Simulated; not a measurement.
**Coordination and 17O quadrupole coupling in SnPb2O4**

Cell: a Materials Project structure (computed, not necessarily an observed phase), atoms as given.

```cif
data_SnPb2O4
_symmetry_space_group_name_H-M 'P4_2/mbc'
_symmetry_Int_Tables_number 135
_cell_length_a 8.8020
_cell_length_b 8.8020
_cell_length_c 6.3584
_cell_angle_alpha 90.000
_cell_angle_beta 90.000
_cell_angle_gamma 90.000
loop_
_atom_site_label
_atom_site_type_symbol
_atom_site_symmetry_multiplicity
_atom_site_Wyckoff_symbol
_atom_site_fract_x
_atom_site_fract_y
_atom_site_fract_z
Sn Sn 4 d 0.0000 0.5000 0.7500
Pb Pb 8 h 0.3575 0.6611 0.0000
O13 O 8 h 0.3761 0.0961 0.5000
O21 O 8 g 0.1653 0.3347 0.7500
```

One atom of each set is listed.

All values are calculated (DFT, PBE, plane waves and PAW, scalar-relativistic, 420 eV cutoff, Γ-centred 3×3×3 k-points, Fermi–Dirac smearing 0.02 eV), not measured.

Q(17O) = -25.58 mb.

(1) Rank these O sites by |C_Q|, smallest first.
A. O13: 2 Sn at 2.11 Å, 1 Pb at 2.32 Å; also 1 Pb at 2.83 Å
B. O21: 1 Sn at 2.06 Å, 2 Pb at 2.21 Å

Answers

(1) A (3.56 MHz, η = 0.41), B (4.79 MHz, η = 0.25).

At O13 and O21 V_zz stands upright on the plane through its three neighbours (within 11°) in each case. Like point charges on the first shell alone (each adding as 1/d³) would give the same order.

The largest force is 0.3 eV/Å, so the atoms aren't at the calculated equilibrium and relaxing them would move these values. Without spin–orbit coupling the gradients at and beside Pb can be off by some per cent, at some sites by more.

Timing: the run behind this (28 atoms in its input) took 56 s of wall time on one thread of Intel Xeon Platinum 8488C (Sapphire Rapids). Command: `dft run input.yaml --threads 1 --pin off --max-ram 2560MiB --backend cpu --events-out ev --progress --plain --runs-dir out`. The host was shared, and the program was a development build.
